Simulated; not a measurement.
# HgTe (Coloradoite): from bands to localised orbitals

Aim: build maximally localised Wannier functions for HgTe (Coloradoite) from several sets of trial orbitals, and check spreads and centres, and how well the models interpolate the bands. Plan: PBE, anion s p, 4×4×4; PBE, anion s p, 6×6×6; PBE, anion p, 4×4×4; PBE, all s p, disentangled, 4×4×4; PBE, metal d and anion p, 4×4×4; PBE, metal d, 4×4×4; r2SCAN, anion s p, 4×4×4 (level, trial orbitals, Wannier mesh).

Computed with an electronic-structure code (plane waves, PAW, unless a step's input says otherwise).

2 further runs of the same task are left out: 2 that didn't finish. Runs told in other sessions of the task aren't counted.

## Step 1: The system as given

It takes space group F-43m (No. 216, cubic). The conventional cell has a = 6.578 Å, b = 6.578 Å, c = 6.578 Å, α = 90.00°, β = 90.00°, γ = 90.00°. Hg (site symmetry -43m) is surrounded by 4 Te at 2.85 Å. Around Te (site symmetry -43m) lie 4 Hg at 2.85 Å.

As a file:

```xyz
2
Lattice="0.0000 3.2892 3.2892 3.2892 0.0000 3.2892 3.2892 3.2892 0.0000" Properties=species:S:1:pos:R:3 pbc="T T T"
Hg    0.0000    0.0000    0.0000
Te    1.6446    1.6446    1.6446
```

Cell and atoms come from an earlier r2SCAN relaxation. No run includes spin-orbit coupling, which matters for Hg, Te.

## Step 2: PBE, anion s p, 4×4×4

Contents of input.yaml:

```yaml
crystal:
  lattice:
    - [0.0, 3.2891972858, 3.2891972858]
    - [3.2891972858, 0.0, 3.2891972858]
    - [3.2891972858, 3.2891972858, 0.0]
  atoms:
    - { symbol: Hg, position: [0.0, 0.0, 0.0] }
    - { symbol: Te, position: [0.25, 0.25, 0.25] }
kpoints:
  mp_grid: { grid: [6, 6, 6] }
  band_path:
    path:
      - [[0.0, 0.0, 0.0], [-0.5, -0.5, -9.253590993034e-34], [-0.375, -0.375, 0.25]]
      - [[-0.375, -1.843512778703e-17, 0.375], [0.0, 0.0, 0.0], [-1.229008519135e-17, -1.229008519135e-17, 0.5], [-0.5, -0.25, 0.25], [-0.5, -0.5, -9.253590993034e-34]]
    npoints: 10
hamiltonian:
  xc: pbe
scf:
  occupations: { method: fermi_dirac, width: 0.02 }
  n_extra_bands: 6
output:
  forces: false
  stress: false
  eigenvalues: true
  wannier:
    kmesh: [4, 4, 4]
    projections: [{ species: Te, l: s, shell: 5 }, { species: Te, l: p, shell: 5 }]
    minimise: true
    write_hr: true
    conv_tol: 1.0e-08
    max_iter: 3000
```

On the command line:

```
dft run input.yaml --threads 4 --pin off --max-ram 3686MiB --backend cpu --events-out ev --progress --plain --runs-dir out
```

The runs that follow: PBE, anion s p, 6×6×6; PBE, anion p, 4×4×4; PBE, all s p, disentangled, 4×4×4; PBE, metal d and anion p, 4×4×4; PBE, metal d, 4×4×4; r2SCAN, anion s p, 4×4×4.

**Question.** What will the summary of the whole plan be? Wanted: total spread, PBE, anion s p, 4×4×4; total spread, PBE, anion s p, 6×6×6; total spread, PBE, anion p, 4×4×4; total spread, PBE, all s p, disentangled, 4×4×4; total spread, PBE, metal d and anion p, 4×4×4; total spread, PBE, metal d, 4×4×4; total spread, r2SCAN, anion s p, 4×4×4; centres of the first set.

**Answer**, as computed:

| quantity | value |
| --- | --- |
| total spread, PBE, anion s p, 4×4×4 | 11.63 Å² over 4 functions |
| total spread, PBE, anion s p, 6×6×6 | 13.15 Å² over 4 functions |
| total spread, PBE, anion p, 4×4×4 | 11.57 Å² over 3 functions |
| total spread, PBE, all s p, disentangled, 4×4×4 | 17.23 Å² over 8 functions |
| total spread, PBE, metal d and anion p, 4×4×4 | 13.09 Å² over 8 functions |
| total spread, PBE, metal d, 4×4×4 | 7.22 Å² over 5 functions |
| total spread, r2SCAN, anion s p, 4×4×4 | 11.53 Å² over 4 functions |
| centres of the first set | 0.83 Å from the nearest atom |

**Reading.** With PBE, anion s p, 4×4×4 the 4 functions move off the atoms, with a mean spread of 2.91 Å²; 95 % of the total is gauge invariant. The total spread goes from 11.63 Å² on 4×4×4 to 13.15 Å² on 6×6×6: finite differences in k understate it on coarse meshes, while the largest miss of a band goes from 0.77 to 0.73 eV. On one set and mesh the functional gives 11.63 (PBE), 11.53 (r2SCAN) Å². The disentangled models miss some band by up to 0.5 eV, which may lie outside their frozen windows.

**Sources of the measured values.**

All values refer to zinc-blende HgTe, a semimetal with inverted band order.

Terahertz cyclotron resonance, measured in transmission at 40 K on epitaxial films between $\mathrm{Cd_{0.6}Hg_{0.4}Te}$ layers, gives masses of surface states, not of bulk band edges. For the bottom surface they are $0.043\,m_0$ in a partially relaxed 200 nm (013) film, $0.038\,m_0$ in a fully strained 80 nm (013) film and $0.030\,m_0$ in a fully strained 80 nm (001) film [1]. The top surface of the 200 nm film gives $0.031\,m_0$ [1]. Because the mass of a linearly dispersing state grows with the Fermi energy, differing carrier densities may explain part of this spread.

Magnetotransport and capacitance at 0.2 K on a 200 nm (013) film, strained to about 60% of full matching with CdTe, lead to an indirect bulk gap of about 3 meV, a rough estimate scaled from the gap of fully strained films [5]. This gap is a product of strain; unstrained cubic HgTe has none, since the $\Gamma_8$ states are degenerate at the zone centre.

Angle-resolved photoemission on a strained (001) film on CdTe places the conduction-band bottom about 50 meV below the Fermi level at room temperature, whereas at 40 K the band is not seen below that level [4]. The energy is therefore a band position relative to a temperature-dependent Fermi level, not a gap. The Hg $5d_{5/2}$ level has a total width of about 1 eV, which the source, supported by theory, takes as evidence of marked $p$–$d$ hybridization [4].

For the band edges at $\Gamma$, experimental values quoted from earlier work are $E(\Gamma_6)-E(\Gamma_8)=-0.29$ and $-0.30$ eV, and a spin-orbit splitting $E(\Gamma_8)-E(\Gamma_7)=0.91$ eV [2], [3]. This splitting is smaller than the value of roughly 1.1 eV that is common in band models. Warming raises $\Gamma_6$ relative to $\Gamma_8$, so the inversion weakens with temperature and a static calculation is best compared with low-temperature data.

Raman spectroscopy, also quoted from earlier work, puts the zone-centre transverse optical mode at $116\ \mathrm{cm^{-1}}$ [2], [3]. The quoted experimental elastic constants are $C_{11}=59.7$, $C_{12}=41.5$ and $C_{44}=22.6$ GPa [2], [3]; the first two lie above the commonly tabulated room-temperature values of roughly 54 and 37 GPa.

Thermopower measurements at 290 K on an n-type sintered polycrystal with $3.5\times10^{17}$ carriers per $\mathrm{cm^3}$ give $-136\ \mathrm{\mu V/K}$, against $-91\ \mathrm{\mu V/K}$ quoted for a p-type sample [2], [3]. Before annealing, the sintered disk had a density of $7.98\pm0.17\ \mathrm{g/cm^3}$, slightly below the fully dense value [2], [3]; it is not a precise test of the cell volume.

Sources

[1] "Cyclotron resonance induced photogalvanic effect in surface states of 200 nm thick strained HgTe films" (2019, arXiv:1902.02972)
[2] "Semi-metals as potential thermoelectric materials: case of HgTe" (2018, arXiv:1801.04324)
[3] "Semi-metals as potential thermoelectric materials" (2018, doi:10.1038/s41598-018-28043-3)
[4] "Topological band inversion in HgTe(001): surface and bulk signatures from photoemission" (2022, arXiv:2212.05425)
[5] "Topological surface states in thick partially relaxed HgTe film" (2018, arXiv:1811.03385)

Timing: 7 timed runs behind this (inputs of 2 atoms) took 2.6 to 5.4 s of wall time each (median 3.4 s), on 4 threads of Arm Neoverse V1. The hosts were shared, and the program was a development build.
